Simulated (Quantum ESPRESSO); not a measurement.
Crystal: NbRu.

```
Ru Nb
1.0
     3.00000    0.00000    0.00000
     0.00000    3.00000    0.00000
     0.00000    0.00000    3.38000
Ru Nb
1 1
Direct
  0.50000 0.50000 0.50000
  0.00000 0.00000 0.00000
```

Base run:

| Item | Value |
| --- | --- |
| Program | Quantum ESPRESSO 7.5 |
| Functional | PBEsol |
| Potentials or basis | PseudoDojo 0.4.1 SR PBEsol standard |
| Cutoff | 1143 eV |
| Density cutoff | 4572 eV |
| k mesh | 9 × 9 × 8 |
| Occupations | fermi-dirac, width 0.05 eV |
| Spin | no spin polarisation |

Its results: band gap on the k mesh none (metal or under the smearing width); pressure 5.0 GPa.

Q: The run is repeated on the same cell with these changes: potentials or basis from PseudoDojo 0.4.1 SR PBEsol standard to GBRV 1.5 PBEsol; cutoff from 1143 eV to 612 eV; density cutoff from 4572 eV to 4898 eV. What comes out?

A: Band gap on the k mesh none (metal or under the smearing width); pressure 4.1 GPa.

Not every run made on this cell is shown here.

Of two timed runs behind this (PBEsol band structure; inputs of 2 atoms), the shorter took 39 s of wall time and the longer 65 s, on 2 MPI ranks of Arm Neoverse N1 or Arm Neoverse V1. The hosts were shared with other jobs.
